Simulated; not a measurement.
**Energy ranking of Ti3Ga structures**

Theory: DFT r2SCAN, scalar-relativistic, plane waves, PAW. Settings: cutoff 500 eV, Γ-centred meshes no coarser than 0.19 Å⁻¹ for metals and 0.3 Å⁻¹ for insulators (2π included), Gaussian smearing.

All energies are static (0 K, no zero-point motion). Only the structures computed here compete, so a lower one can exist. The k mesh leaves about 4 meV/atom of noise in metals. No run is spin-polarised.

```tsv
#	started from	space group	atoms	V (Å³/atom)	ΔE (meV/atom)	gap on mesh (eV)
1	database cell	P6_3/mmc (No. 194)	8	16.2	0	0.00
2	database cell	I4/mmm (No. 139)	4	16.2	12	0.00
3	Cu3Au (L1_2) type	Pm-3m (No. 221)	4	16.1	15	0.00
4	BiF3 (D0_3) type	Fm-3m (No. 225)	4	16.1	172	0.00
```

The lowest structure: Space group P6_3/mmc (No. 194), hexagonal, a = 5.683 Å, c = 4.621 Å. Ti has 8 Ti at 2.77–2.91 Å and 4 Ga at 2.81–2.84 Å; around Ga lie 12 Ti at 2.81–2.84 Å. Its energy against the elements is -0.35 eV/atom. Formation energies are uncorrected and refer to the lowest elemental structures computed at the same level.

```xyz
8
Lattice="5.6831 0.0000 0.0000 -2.8416 4.9217 0.0000 0.0000 0.0000 4.6206" Properties=species:S:1:pos:R:3 pbc="T T T"
Ti    2.8416    3.2424    1.1552
Ti   -1.3872    4.0821    3.4655
Ti    1.4544    0.8397    1.1552
Ti    0.0000    1.6794    3.4655
Ti    4.2288    0.8397    1.1552
Ti    1.3872    4.0821    3.4655
Ga    0.0000    3.2812    1.1552
Ga    2.8416    1.6406    3.4655
```

The second: Space group I4/mmm (No. 139), tetragonal, a = 3.898 Å, c = 8.546 Å. Ti on Wyckoff site d (2 atoms of the primitive cell) has 8 Ti at 2.76–2.89 Å and 4 Ga at 2.89 Å; around Ti on Wyckoff site b (1 atom of the primitive cell) lie 4 Ga at 2.76 Å and 8 Ti at 2.89 Å; Ga has 12 Ti at 2.76–2.89 Å.

Timing: 8 of the runs behind this (inputs of 2 to 8 atoms) took 15 s to 7.7 min of wall time each (median 47 s), on 1 to 4 threads of various AMD EPYC, Arm Neoverse and Intel Xeon processors (where recorded). Some hosts were shared, and the program was a development build.
